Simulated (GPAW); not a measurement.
The system is TiAu.

```
Au Ti
1.0
     3.25400    0.00000    0.00000
     0.00000    3.25400    0.00000
     0.00000    0.00000    3.25400
Au Ti
1 1
Direct
  0.00000 0.00000 0.00000
  0.50000 0.50000 0.50000
```

Measurements of this composition are mostly on another form, of space group No. 51.

- Program: GPAW 26.7.0
- Task: relaxation of cell and atoms
- Functional: PBEsol
- Potentials or basis: PAW data sets generated in the run's folder for this functional
- Cutoff: 600 eV
- Basis: pw
- k mesh: 8 × 8 × 8
- Occupations: fermi-dirac, width 0.05 eV
- Spin: no spin polarisation

At the start: pressure -4.5 GPa; volume 17.23 Å³/atom.

Q: How do energy, volume and symmetry change on relaxing?

A: Over 3 steps the energy falls by 5.9 meV/atom and the volume is 16.71 Å³/atom (-3.0 %); space group Pm-3m (No. 221, to 0.05 Å).

The path:
| step | energy change (eV) | largest force (eV/Å) | pressure (GPa) | volume (Å³) |
| --- | --- | --- | --- | --- |
| 1 | 0.0000 | 0.0000 | -4.48 | 34.46 |
| 2 | -0.0073 | 0.0000 | -3.00 | 34.10 |
| 3 | -0.0119 | 0.0000 | 0.14 | 33.41 |

Final structure:
```
CELL_PARAMETERS angstrom
3.22090 0.00000 0.00000
0.00000 3.22090 0.00000
0.00000 0.00000 3.22090
ATOMIC_POSITIONS crystal
Au 0.00000 0.00000 0.00000
Ti 0.50000 0.50000 0.50000
```

Caveat: with these Cu and Au data sets, volumes or pressures lay over 1.5 % or 2 GPa off other programs in two to four cells of ten; the real-space grid changes only in steps as the cell moves.

Time and hardware: the PBEsol cell relaxation behind this (2 atoms in its input) took 41 s of wall time on one thread of Arm Neoverse V2. The host was shared with other jobs, which can slow a run.
